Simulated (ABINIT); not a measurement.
Crystal: SbAs.

```
Sb As
1.0
     2.03271    1.17359    3.71659
    -2.03271    1.17359    3.71659
     0.00000   -2.34718    3.71659
Sb As
1 1
Direct
  0.77090 0.77090 0.77090
  0.22910 0.22910 0.22910
```

The cell is a database's computed one.

Base run:

| Quantity | Value |
| --- | --- |
| Program | ABINIT 10.8.3 (patched build) |
| Functional | PBEsol |
| Potentials or basis | JTH PAW PBE v2.0 |
| Cutoff | 408 eV |
| k mesh | 10 × 10 × 10 |
| Occupations | fermi-dirac, width 0.05 eV |
| Spin | no spin polarisation |

Its results: band gap on the k mesh none (metal or under the smearing width); largest force 0.127 eV/Å.

Problem. The run is repeated on the same cell with these changes: k mesh from 10 × 10 × 10 to 3 × 3 × 3. What comes out?

Solution. Band gap on the k mesh 1.39 eV, indirect (least direct gap 1.66 eV); largest force 0.113 eV/Å.

Caveats: some runs use coarse meshes; the PAW data sets were made with another functional, which shifts forces and pressure a little; spin-orbit coupling is left out, which moves the levels of the heavy elements (some runs); an odd mesh through Γ misses points on the zone boundary, where band edges often lie (some runs).

Cost: of two timed runs behind this (PBEsol single point; inputs of 2 atoms), the shorter needed 12 s of wall time and the longer 88 s, on one thread of Arm Neoverse V1. Launch command: `abinit run.abi > log 2>&1`. The hosts were shared with other jobs, which can slow a run.
